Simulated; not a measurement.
Level of theory: DFT PBE, scalar-relativistic, plane waves, PAW. Settings: cutoff 420 eV, Γ-centred meshes spaced at most about 0.3 Å⁻¹, and about 0.25 Å⁻¹ or finer for metals (2π included), Gaussian smearing. No spin polarisation.

All energies are static (0 K, no zero-point motion).

Question: Order these relaxed structures of NaGa4 by energy, lowest first, with the energy over the lowest of them.
A.

```
CELL_PARAMETERS angstrom
6.61265 0.00000 0.00000
-3.30633 5.72673 0.00000
0.00000 0.00000 5.80399
ATOMIC_POSITIONS crystal
Na 0.33333 0.66667 0.75000
Na 0.66667 0.33333 0.25000
Ga 0.19759 0.39518 0.25000
Ga 0.60482 0.80241 0.25000
Ga 0.19759 0.80241 0.25000
Ga 0.80241 0.60482 0.75000
Ga 0.39518 0.19759 0.75000
Ga 0.80241 0.19759 0.75000
Ga 0.00000 0.00000 0.00000
Ga 0.00000 0.00000 0.50000
```

B.

```
CELL_PARAMETERS angstrom
3.02496 0.00000 0.00000
0.00000 3.02496 0.00000
0.00000 0.00000 11.10928
ATOMIC_POSITIONS crystal
Na 0.00000 0.00000 0.00000
Ga 0.50000 0.50000 0.78489
Ga 0.50000 0.50000 0.21511
Ga 0.00000 0.00000 0.38443
Ga 0.00000 0.00000 0.61557
```

Answer: B (0 meV/atom), A (45 meV/atom). Forms: B P4/mmm; A P6_3/mmc. Counting all near atoms (those within 1.25 times the shortest distance at each site; a plus sign parts nearer from farther groups; a slash parts the counts of unlike sites): B has Na 12, Ga 1+8/12; A has Na 12+6, Ga 4+4/8. Both come from invented guesses. The lowest form computed isn't among them: it has space group I4/mmm (No. 139), 20.7 Å³/atom, is reached from a cell as deposited in COD and lies 109 meV/atom below the best shown.

Cells relaxed within their symmetry can be saddle points. Some candidate types were left out of the draw beforehand, so a known form may be missing.
